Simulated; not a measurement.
## GaAs: Sn on a Ga site

These are results of an electronic-structure code, DFT LDA, scalar-relativistic, plane waves, PAW, not measurements. Run with 420 eV cutoff, 3×3×3 k-mesh, Gaussian smearing of 0.02 eV, collinear spin in charge 0 alone.

Host crystal, relaxed:

```cif
data_structure
_symmetry_space_group_name_H-M 'P 1'
_symmetry_Int_Tables_number 1
_cell_length_a 3.9622
_cell_length_b 3.9622
_cell_length_c 3.9622
_cell_angle_alpha 60.000
_cell_angle_beta 60.000
_cell_angle_gamma 60.000
_cell_volume 43.98
loop_
_atom_site_label
_atom_site_type_symbol
_atom_site_fract_x
_atom_site_fract_y
_atom_site_fract_z
_atom_site_occupancy
Ga1 Ga 0.00000 0.00000 0.00000 1
As1 As 0.75000 0.75000 0.75000 1
```

Supercell of 16 atoms, rows in host cell vectors: 0 -2 2; 0 0 2; -2 0 2. Atoms relax at the host's cell from a start displaced at random by 0.06 Å near the defect, so other minima may exist. The cell is small, so energies carry finite-size errors of tenths of an eV. The host's Kohn–Sham gap is 0.49 eV. Charged cells are corrected for image charges with the computed static dielectric tensor (mean 15.8) and aligned with the host's potential at far atoms (alignment terms reach 0.38 eV; the program doubts the alignment in some charges, where it is up to 0.38 eV). No band-filling term is added, and the Fermi level counts from the host's valence band top.

Starting moments were lost in some runs.

Defect: Sn on a Ga site set at (0.000, 0.000, 0.000) of the host cell. Before relaxation its nearest neighbours are 4 As at 2.43 Å.

| charge | over the neutral state (eV) | moment (μB) | largest move (Å) | atoms near the site |
| --- | --- | --- | --- | --- |
| +1 | -0.71 | 0.00 | 0.13 | 4 As at 2.56 Å |
| 0 | 0.00 | 0.00 | 0.14 | 4 As at 2.56 Å |

Among the charges computed the stable one is +1 at the valence band top and stays so across the gap. In charge 0 the extra carrier would gain by moving to a band edge of the host, so it isn't bound in the gap. In charge 0 the cell has partly filled bands: a level of the defect may be part filled, the carrier may sit in the host's bands, or levels may cross between the k points, so transitions that involve it are doubtful.

Cost: 3 runs of about 27 core-minutes in all, on Intel Xeon Processor @ 2.70GHz (shared hosts).